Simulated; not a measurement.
A run of the program is set up as follows.

Contents of input.yaml:

```yaml
crystal:
  lattice:
    - [4.1893, 0.0, 0.0]
    - [0.0, 4.1893, 0.0]
    - [0.0, 0.0, 4.1893]
  atoms:
    - { symbol: Mn, position: [0.0, 0.0, 0.0] }
    - { symbol: K, position: [0.5, 0.5, 0.5] }
    - { symbol: F, position: [0.0, 0.0, 0.5] }
    - { symbol: F, position: [0.0, 0.5, 0.0] }
    - { symbol: F, position: [0.5, 0.0, 0.0] }
hamiltonian:
  xc: pbe
  pseudopotentials: { kind: paw }
kpoints:
  mp_grid: { grid: [6, 6, 6] }
scf:
  occupations: { method: fermi_dirac, width: 0.05 }
output:
  forces: true
  stress: true
  eigenvalues: true
```

Potentials or basis: built-in PAW.

Run with:

```bash
$ dft run input.yaml --threads 2 --pin off --max-ram 5632MiB --backend cpu --events-out ev --progress --plain --runs-dir out
```

(1) Predict the pressure.

(2) What does it give for the band gap on the k mesh?

Answers

(1) -7.5 GPa.

(2) none (metal or under the smearing width).

Caveat: the pressure holds a Pulay correction of +0.5 GPa for the finite cutoff; an odd number of electrons without spin polarisation forces a metal; a magnetic or distorted state may lie lower; the run has no spin polarisation; semilocal functionals often make such compounds metallic where correlation or magnetic order opens a gap, which also shifts bond lengths.

Time and hardware: the PBE single point behind this (5 atoms in its input) took 1.3 s of wall time on 2 threads of AMD EPYC 7R43 (Zen 3), with a peak memory of 0.41 GiB. The host was shared, and the program was a development build.
